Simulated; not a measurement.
Starting structure of a cell relaxation (symmetry kept):

```yaml
crystal:
  lattice:
    - [4.06241, 0.00000, 0.00000]
    - [0.00000, 4.06241, 0.00000]
    - [0.00000, 0.00000, 4.06241]
  atoms:
    - { symbol: Sn, position: [0.00000, 0.00000, 0.00000] }
    - { symbol: Pt, position: [0.00000, 0.50000, 0.50000] }
    - { symbol: Pt, position: [0.50000, 0.00000, 0.50000] }
    - { symbol: Pt, position: [0.50000, 0.50000, 0.00000] }
```

The calculation used an electronic-structure code, DFT PBE, scalar-relativistic, plane waves, PAW.

Settings: cutoff 420 eV, Γ-centred mesh 10×10×10 on the computed 4-atom cell, Gaussian smearing of 0.10 eV; no spin polarisation.

What does it relax to?

The volume decreases by 0.02 Å³/atom to 16.74 Å³/atom, and the energy changes by under 0.1 meV/atom. Final structure:
```yaml
crystal:
  lattice:
    - [4.06060, 0.00000, 0.00000]
    - [0.00000, 4.06060, 0.00000]
    - [0.00000, 0.00000, 4.06060]
  atoms:
    - { symbol: Sn, position: [0.00000, 0.00000, 0.00000] }
    - { symbol: Pt, position: [0.00000, 0.50000, 0.50000] }
    - { symbol: Pt, position: [0.50000, 0.00000, 0.50000] }
    - { symbol: Pt, position: [0.50000, 0.50000, 0.00000] }
```

Course of the relaxation (steps run on the plane waves of an earlier cell, and the basis is chosen afresh near the end, so energy and pressure can step there; trial steps that raised the energy were taken back; energies are free energies):

| step | E − E_final (meV/atom) | P (GPa) | V (Å³/atom) |
| --- | --- | --- | --- |
| 1 | 0.0 | -0.27 | 16.76 |
| 2 | 0.1 | 0.66 | 16.68 |
| 3 | 0.0 | 0.00 | 16.74 |
| 4 | 0.0 | 0.00 | 16.74 |

Spin–orbit coupling is left out, which can shift energies with elements as heavy as these.

Timing: a run of the PBE cell relaxation behind this (4 atoms in its input) took 19 s of wall time on one thread of Intel Xeon 6975P-C (Granite Rapids), with a peak memory of 0.45 GiB. Launch command: `dft run input.yaml --threads 1 --pin off --max-ram 2560MiB --backend cpu --events-out ev --progress --plain --runs-dir out`. The host was shared, and the program was a development build.
